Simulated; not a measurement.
The cell of ZrS₂ is invented: random cell by space group and Wyckoff sites (P2/m, No. 10). Lengths were set from tabulated atomic sizes, so they are only a guess.

```cif
data_structure
_symmetry_space_group_name_H-M 'P 1'
_symmetry_Int_Tables_number 1
_cell_length_a 3.0135
_cell_length_b 4.8519
_cell_length_c 4.9603
_cell_angle_alpha 90.000
_cell_angle_beta 98.008
_cell_angle_gamma 90.000
_cell_volume 71.82
loop_
_atom_site_label
_atom_site_type_symbol
_atom_site_fract_x
_atom_site_fract_y
_atom_site_fract_z
_atom_site_occupancy
Zr1 Zr 0.00000 0.00000 0.50000 1
S1 S 0.00000 0.27041 0.00000 1
S2 S 0.00000 0.72959 0.00000 1
```

Method: DFT PBE, scalar-relativistic, plane waves, PAW. Cutoff 420 eV, Gaussian smearing, Γ-centred meshes. Cell and atoms relax first on a coarse mesh and then on a finer one. In between, the cell is made exact in the group found at 0.06 Å. In metals the finer mesh still leaves noise of several meV/atom or more. The steps can't lower the symmetry of their start. No spin polarisation in the relaxation; trial moments died out in a coarse test.

A guess keeps its type if space group and coordination stay and the shape of the cell changes little (axis ratios within about 15 %, angles within 6°); the volume may change.

**Question.** Does this structure survive the relaxation?

**Answer.** It doesn't keep its type. The symmetry goes from P2/m (No. 10) to P4/mmm (No. 123). The volume per atom shrinks by 1.4 %, from 23.9 to 23.6 Å³. The shortest distance goes from 2.23 Å (S–S) to 2.72 Å (Zr–S). Counting neighbours within 15 % of an atom's shortest distance, the start has S 1, Zr 6 and the end S 5, Zr 8. In detail, at the end Zr is surrounded by 8 S at 2.72 Å and 4 Zr at 3.24 Å; S is surrounded by 4 Zr at 2.72 Å, 1 S at 2.94 Å and 4 S at 3.24 Å.

```
CELL_PARAMETERS angstrom
3.23722 0.00000 0.00000
0.00000 3.23722 0.00000
0.00000 0.00000 6.75944
ATOMIC_POSITIONS crystal
Zr 0.50000 0.50000 0.00000
S 0.00000 0.00000 0.21764
S 0.00000 0.00000 0.78236
```

Formation energies are uncorrected and refer to the elements' standard structures at the same level.

**Question.** At what energy does it end?

**Answer.** −1.13 eV/atom.

The last run used a 14×14×8 mesh (in the run's order of axes) for its 3-atom cell and Gaussian smearing of 0.10 eV. No dispersion correction is applied, so the spacing and binding between layers, chains or molecules are poorly described. The reference form of S is held partly by dispersion forces, which this level lacks. A structure relaxed within its symmetry needn't be a true minimum. Another cell of ZrS2 relaxed alike, in P-3m1 (a cell as deposited in COD), lies 0.43 eV/atom lower, so this cell isn't the stable form at this level.

Wall time of the runs with 3 atoms in the input, where recorded: PBE single point (2 runs), 2.8 to 9.6 s each; PBE cell relaxation (4 runs), 14 s to 1.8 min each. They ran on one thread of Intel Xeon at 2.7 GHz. Launch command: `dft run input.yaml --threads 1 --pin off --max-ram 2560MiB --backend cpu --events-out ev --progress --plain --runs-dir out`. Each time covers all that its run computed. The hosts were shared with other jobs. The program was a development build.
